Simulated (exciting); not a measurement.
## ZrB: equation of state with PBEsol

Crystal: ZrB.

```xyz
2
Lattice="0.0000 2.3250 2.3250 2.3250 0.0000 2.3250 2.3250 2.3250 0.0000" Properties=species:S:1:pos:R:3 pbc="T T T"
Zr    0.0000    0.0000    0.0000
B     2.3250    2.3250    2.3250
```

```
Program                                  : exciting sodium
Task                                     : equation of state
Functional                               : PBEsol
Potentials or basis                      : all-electron LAPW+lo, shipped species files, valence relativity iora*
rgkmax                                   : 7
k mesh                                   : 10 × 10 × 10
Occupations                              : fermi-dirac, width 0.05 eV
Spin                                     : no spin polarisation
gmaxvr (cutoff of density and potential) : 14 1/bohr
lmaxapw (and lmaxmat)                    : 10
lmaxvr                                   : 8
nempty                                   : 14
Valence relativity                       : iora*
Muffin-tin radii                         : Zr 2.3, B 1.45 bohr
```

```yaml
Equilibrium_volume: outside the volumes run
```

Energy against volume, from the lowest point:
| volume (Å³/atom) | energy (meV/atom) |
| --- | --- |
| 11.814 | 282.75 |
| 12.065 | 212.65 |
| 12.317 | 152.81 |
| 12.568 | 102.36 |
| 12.819 | 60.54 |
| 13.322 | 0.00 |

Caveat: the minimum lies near or beyond the end of the volumes run.
